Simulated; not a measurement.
Crystal: YOF.

```xyz
6
Lattice="1.8985 1.0961 6.2967 -1.8985 1.0961 6.2967 0.0000 -2.1922 6.2967" Properties=species:S:1:pos:R:3 pbc="T T T"
Y     0.0000    0.0000   14.3337
Y     0.0000    0.0000    4.5563
F     0.0000    0.0000   11.8629
F     0.0000    0.0000    7.0271
O     0.0000    0.0000   16.6799
O     0.0000    0.0000    2.2101
```

- Program: an electronic-structure code
- Task: single point
- Functional: PBE
- Potentials or basis: built-in PAW
- Cutoff: 420 eV (not typed: the program's choice for these potentials)
- k mesh: 8 × 8 × 8
- Occupations: fermi-dirac, width 0.05 eV
- Spin: no spin polarisation

On this cell: pressure 3.3 GPa; largest force 1.000 eV/Å; band gap on the k mesh 5.01 eV, indirect (least direct gap 5.02 eV).

The same run follows on a disturbed copy (atoms moved at random, drawn with an rms of 0.05 Å):

```xyz
6
Lattice="1.8985 1.0961 6.2967 -1.8985 1.0961 6.2967 0.0000 -2.1922 6.2967" Properties=species:S:1:pos:R:3 pbc="T T T"
Y     0.0356   -0.0070   14.3571
Y     0.0489   -0.0260    4.5749
F    -0.0013    0.0022   11.9022
F     0.0094    0.0213    7.0979
O    -0.0149   -0.0102   16.6996
O    -0.0208    0.0336    2.2159
```

Task: What does the disturbed cell give?

Result: The energy moves by +13.1 meV/atom; pressure 3.9 GPa; largest force 1.493 eV/Å; band gap on the k mesh 4.97 eV, indirect (least direct gap 4.98 eV).

Forces on the atoms (eV/Å):
```
Y   -0.458  0.281 -0.258
Y   -0.506  0.185  0.218
F    0.049 -0.043  0.331
F   -0.065 -0.049 -0.714
O    0.433  0.027 -0.907
O    0.547 -0.400  1.330
```

Stress tensor (GPa, compression positive):
```
 5.61 -0.06  0.03
-0.06  5.00  0.04
 0.03  0.04  0.98
```

Caveats: forces of over 1 eV/Å show positions far from the minimum, so gaps and moduli don't describe the material at rest (some runs).

A k mesh can miss the band edges.

Cost: of two timed runs behind this (PBE single point; inputs of 6 atoms), the shorter took 6.8 s of wall time and the longer 28 s, on 2 threads of Intel Xeon at 2.7 GHz. Launch command: `dft run input.yaml --threads 2 --pin off --max-ram 5120MiB --backend cpu --events-out ev --progress --plain --runs-dir out`. The hosts were shared, and the program was a development build.
